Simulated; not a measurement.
## Turning moments in GdCu5

System: GdCu5, an experimental structure (space group P6/mmm); the cell holds 6 atoms. Source: COD entry 2311047; the sample's temperature and pressure aren't taken into account, and it need not be the stable phase.

```xyz
6
Lattice="5.0180 0.0000 0.0000 -2.5090 4.3457 0.0000 0.0000 0.0000 4.1170" Properties=species:S:1:pos:R:3 pbc="T T T"
Cu    0.0000    2.8971    0.0000
Cu    2.5090    1.4486    0.0000
Gd    0.0000    0.0000    0.0000
Cu    2.5090    0.0000    2.0585
Cu    1.2545    2.1729    2.0585
Cu   -1.2545    2.1729    2.0585
```

Site labels below count the atoms in this order, from 1.

Computed with a development build ahead of 0.2.0, DFT, PBE, PAW, plane waves, scalar-relativistic.

* Plane-wave cutoff: 420 eV
* k-point mesh: 3×3×3 (Γ-centred)
* Occupations: Fermi–Dirac smearing, 0.1 eV

The total moment includes the space between the atomic spheres.

With one magnetic atom in the cell its copies can only be parallel; orders in a larger cell may lie lower.

Spins are non-collinear (multicollinear form of the functional); moments are vectors (x, y, z) in μB. Without spin–orbit coupling a common rotation of all moments costs nothing, so only their relative directions matter.

A converged state need not be the lowest one of the cell; “lowest” counts the 11 runs made.

The run was started with:
```sh
dft run input.yaml --threads 4 --pin off --max-ram 9216MiB --backend cpu --events-out ev --progress --plain --runs-dir out
```

Machine: 4 threads of Arm Neoverse V2, on a shared host.

A converged run took 20 to 250 s.

```tsv
starting vectors	settings	outcome	final moments	F − F(lowest) (meV/atom)
Cu1 (0.00, 0.00, 1.00), Cu2 (0.00, 0.00, 1.00), Gd3 (0.00, 0.00, 7.00), Cu4 (0.00, 0.00, 1.00), Cu5 (0.00, 0.00, 1.00), Cu6 (0.00, 0.00, 1.00)	parallel moments along z	converged in 34 iterations	Gd3 (0.00, 0.00, 6.99) μB, no gap	0.0
Cu1 (0.00, 0.00, 1.00), Cu2 (0.00, 0.00, 1.00), Gd3 (0.00, 0.00, -7.00), Cu4 (0.00, 0.00, -1.00), Cu5 (0.00, 0.00, -1.00), Cu6 (0.00, 0.00, -1.00)	opposed moments ++---- along z	converged in 53 iterations	Gd3 (0.00, 0.00, -6.99) μB, no gap	0.0
Cu1 (1.00, 0.00, 0.00), Cu2 (-0.50, 0.87, 0.00), Gd3 (-3.49, -6.07, 0.00), Cu4 (0.50, 0.87, 0.00), Cu5 (0.50, 0.87, 0.00), Cu6 (-0.50, -0.87, 0.00)	flat spiral with wave vector (1 0 0) of the cell	converged in 42 iterations	Gd3 (-3.49, -6.05, 0.00) μB, no gap	0.0
Cu1 (1.00, 0.00, 0.00), Cu2 (-0.50, 0.87, 0.00), Gd3 (-3.49, -6.07, 0.00), Cu4 (-0.50, -0.87, 0.00), Cu5 (-0.50, -0.87, 0.00), Cu6 (0.50, 0.87, 0.00)	flat spiral with wave vector (1 0 -1) of the cell	converged in 34 iterations	Gd3 (-3.49, -6.05, 0.00) μB, no gap	0.0
Cu1 (0.28, 0.06, -0.96), Cu2 (-0.15, 0.80, -0.58), Gd3 (6.30, 2.75, 1.32), Cu4 (-0.55, -0.54, -0.64), Cu5 (-0.42, 0.43, -0.80), Cu6 (-0.63, -0.39, -0.67)	moments in random directions	converged in 55 iterations	Gd3 (-5.74, -0.84, 3.89) μB, no gap	0.0
Cu1 (0.57, 0.00, 0.82), Cu2 (0.57, 0.00, 0.82), Gd3 (4.02, 0.00, -5.73), Cu4 (0.57, 0.00, -0.82), Cu5 (0.57, 0.00, -0.82), Cu6 (0.57, 0.00, -0.82)	moments ++---- canted by 35 degrees	converged in 43 iterations	Gd3 (4.08, 0.00, -5.67) μB, no gap	0.0
Cu1 (0.69, -0.57, 0.43), Cu2 (0.61, -0.22, -0.77), Gd3 (-0.06, -6.56, 2.44), Cu4 (0.73, -0.68, 0.10), Cu5 (0.57, 0.38, 0.73), Cu6 (0.55, -0.04, 0.83)	moments in random directions	converged in 49 iterations	Gd3 (1.92, 6.03, -2.95) μB, no gap	0.0
Cu1 (0.00, 0.00, 1.00), Cu2 (0.00, 0.00, 1.00), Gd3 (0.00, 0.00, -7.00), Cu4 (0.00, 0.00, 1.00), Cu5 (0.00, 0.00, 1.00), Cu6 (0.00, 0.00, 1.00)	opposed moments ++-+++ along z	converged in 35 iterations	Gd3 (0.00, 0.00, -6.99) μB, no gap	0.0
Cu1 (0.00, 0.00, 1.00), Cu2 (0.00, 0.00, 1.00), Gd3 (0.00, 0.00, -7.00), Cu4 (0.00, 0.00, 1.00), Cu5 (0.00, 0.00, -1.00), Cu6 (0.00, 0.00, -1.00)	opposed moments ++-+-- along z	converged in 37 iterations	Gd3 (0.00, 0.00, -6.99) μB, no gap	0.0
Cu1 (0.77, 0.00, 0.64), Cu2 (-0.77, 0.00, 0.64), Gd3 (5.36, 0.00, 4.50), Cu4 (-0.77, 0.00, 0.64), Cu5 (0.77, 0.00, 0.64), Cu6 (-0.77, 0.00, 0.64)	parallel moments fanned out by 50 degrees	converged in 34 iterations	Gd3 (5.31, 0.00, 4.54) μB, no gap	0.0
Cu1 (-0.94, 0.17, -0.29), Cu2 (-0.80, 0.23, 0.55), Gd3 (6.82, -1.22, 0.99), Cu4 (-0.06, -0.04, 1.00), Cu5 (0.34, -0.82, 0.46), Cu6 (0.53, -0.52, -0.67)	moments in random directions, preconditioner LDOS	converged in 23 iterations	Gd3 (6.80, -1.22, 1.00) μB, no gap	0.0
```

All converged runs end at the same energy, within 0.2 meV/atom.
